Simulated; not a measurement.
TiP:

```xyz
4
Lattice="4.2339 0.0000 0.0000 -2.1170 3.6667 0.0000 0.0000 0.0000 4.8709" Properties=species:S:1:pos:R:3 pbc="T T T"
Ti    0.0000    2.4444    1.2177
Ti    2.1170    1.2222    3.6532
P     2.1170    1.2222    1.2177
P     0.0000    2.4444    3.6532
```

The cell comes from a database or a generator and needn't be the stable form of this composition.

```yaml
Program: an electronic-structure code
Task: relaxation of cell and atoms
Functional: r2SCAN
Potentials_or_basis: built-in PAW
Cutoff: "500 eV (not typed: the program's choice for these potentials)"
k_mesh: 7 × 7 × 6
Occupations: fermi-dirac, width 0.05 eV
Spin: no spin polarisation
Hubbard_terms: Ti d U = 6 eV
```

At the start: volume 18.90 Å³/atom.

Problem. Where does the relaxation end?

Solution. It ends after 7 steps and the volume is 21.01 Å³/atom (+11.1 %); space group P6_3/mmc (No. 194, to 0.05 Å).

The path:
```
step  energy change (eV)  largest force (eV/Å)  volume (Å³)
   1              0.0000                0.0000        75.62
   2             -0.2101                0.0000        81.25
   3             -0.2407                0.0000        83.80
   4             -0.2410                0.0000        84.02
   5             -0.2439                0.0000        84.02
   6             -0.2439                0.0000        84.04
   7             -0.2439                0.0000        84.04
```

Final structure:
```xyz
4
Lattice="4.3509 0.0000 0.0000 -2.1755 3.7680 0.0000 0.0000 0.0000 5.1264" Properties=species:S:1:pos:R:3 pbc="T T T"
Ti    0.0000    2.5120    1.2816
Ti    2.1755    1.2560    3.8448
P     2.1755    1.2560    1.2816
P     0.0000    2.5120    3.8448
```

Caveat: the plane-wave basis is chosen anew once the cell has moved, so the energies of steps on either side of that aren't comparable; U without spin polarisation on a metal has little footing; the PAW data sets come from PBE, with cores solved anew for the run's functional, which leaves a small shift of forces and pressure; the U is typed as a test and isn't derived for this compound.

The r2SCAN+U cell relaxation behind this (4 atoms in its input) took 43 s on 2 threads of Arm Neoverse V2, with a peak memory of 0.63 GiB. Command: `dft run input.yaml --threads 2 --pin off --max-ram 5632MiB --backend cpu --events-out ev --progress --plain --runs-dir out`. The host was shared, and the program was a development build.
